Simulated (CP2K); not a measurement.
Runs of CP2K 2026.2 on AlRh. The structure is cubic, space group Pm-3m (No. 221). Conventional cell: a = 2.977 Å, b = 2.977 Å, c = 2.977 Å, α = 90.00°, β = 90.00°, γ = 90.00°. Rh (site symmetry m-3m) is surrounded by 8 Al at 2.58 Å. Around Al (site symmetry m-3m) lie 8 Rh at 2.58 Å. The cell comes from a database or a generator and needn't be the stable form of this composition.

```tsv
potentials or basis	ADDED_MOS	gap on the mesh (eV)	pressure (GPa)
POTENTIAL_UZH Rh GTH-PBE-q17, Al GTH-PBE-q3; ccGRB-D basis	[13]	none	9.8
POTENTIAL_UZH Rh GTH-PBE-q17, Al GTH-PBE-q3; TZV2P-MOLOPT-PBE-GTH basis	[13]	none	(b)
GTH_POTENTIALS Rh GTH-PBE-q17, Al GTH-PBE-q3; SZV-MOLOPT-SR-GTH basis	[4]	none	21.2
POTENTIAL_UZH Rh GTH-PBE-q17, Al GTH-PBE-q3; TZVP-MOLOPT-PBE-GTH basis	[13]	none	5.7
GTH_POTENTIALS Rh GTH-PBE-q9, Al GTH-PBE-q3; TZVP-MOLOPT-SR-GTH basis	[13]	none	5.4
POTENTIAL_UZH Rh GTH-PBE-q17, Al GTH-PBE-q3; DZVP-MOLOPT-PBE-GTH basis	[13]	none	5.4
GTH_POTENTIALS Rh GTH-PBE-q17, Al GTH-PBE-q3; DZVP-MOLOPT-SR-GTH basis	[13]	none	(a)
```

Alike in all rows: task single point; level PBE; no spin polarisation; cell as given; k mesh 9 × 9 × 9; smearing fermi-dirac 0.05 eV.

Question: Fill in the values left out.

Answer: (a) 5.8; (b) 5.5.

Caveats: the basis of atomic orbitals isn't converged, which shifts pressures, moduli and gaps; a minimal basis gives rough bond lengths, pressures and levels (some runs).

A k mesh can miss the band edges, and the runs leave out spin-orbit coupling on Rh.

A gap of «none» marks a metal or a gap under the smearing width.

The runs don't all hold the same shells in valence.

Time and hardware: 7 timed runs behind this (PBE single point; inputs of 2 atoms) took 8.5 s to 1.9 min of wall time each (median 40 s), on one thread of Intel Xeon 6975P-C (Granite Rapids). Launch command: `OMP_NUM_THREADS=1 cp2k.psmp -i alrh_scf.inp -o alrh_scf.out`. The hosts were shared with other jobs.
